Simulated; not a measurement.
**Band structure of NiTe$_{2}$**

```yaml
crystal:
  lattice:
    - [3.86741, 0.00000, 0.00000]
    - [-1.93371, 3.34928, 0.00000]
    - [0.00000, 0.00000, 5.36185]
  atoms:
    - { symbol: Ni, position: [0.00000, 0.00000, 0.00000] }
    - { symbol: Te, position: [0.33333, 0.66667, 0.24192] }
    - { symbol: Te, position: [0.66667, 0.33333, 0.75808] }
```

Atoms are numbered in the order listed.

Structure from Materials Project entry mp-2578 (possibly hypothetical), not relaxed further.

Spin polarisation is left out, and whether a magnetic state lies lower isn't shown here.

Spin–orbit coupling is left out, though it moves levels of the heavy atoms by tenths of an eV or more.

These are results of DFT, r2SCAN, all-electron LAPW, scalar-relativistic, not measurements.

Settings: a Γ-centred 12×12×8 k mesh, Fermi–Dirac smearing of 0.03 eV, basis error target 1 meV/atom, no spin polarisation.

Points in fractions of the reciprocal vectors of this cell: Γ (0, 0, 0), M (0.5, 0, 0), K (0.333, 0.333, 0), A (0, 0, 0.5), L (0.5, 0, 0.5), H (0.333, 0.333, 0.5). The path joins them by straight lines in the order Γ–M–K–Γ–A–L–H–A–L; legs that retrace an earlier one aren't tabulated. Energies are in eV from the Fermi level.

(1) List the levels at A between -20 and 6 eV.

(2) List the levels at L between -20 and 6 eV.

(3) List the levels at K between -20 and 6 eV.

(4) What is the band gap?

## Answers

(1) -13.64, -12.48, -3.80 (×2), -3.52, -2.45 (×2), -1.77, -0.97, -0.34 (×2), 1.58 (×2), 4.95, 5.67 (×2).

(2) -11.85, -11.68, -6.71, -5.76, -3.55, -3.14, -2.42, -2.33, -2.26, -2.22, -0.58, 0.54, 1.12, 4.51, 5.36.

(3) -11.67 (×2), -6.20, -4.41 (×2), -3.33 (×2), -2.38, -2.32, -1.74 (×2), -0.35 (×2), 3.45.

(4) none: bands cross the Fermi level, a metal.

The run behind this (3 atoms in its input) took 2.7 min of wall time on one thread of Arm Neoverse V1. Command: `dft run input.yaml --threads 1 --pin off --max-ram 4096MiB --backend cpu --events-out ev --progress --plain --runs-dir out`. The host was shared with other jobs. The program was a development build.
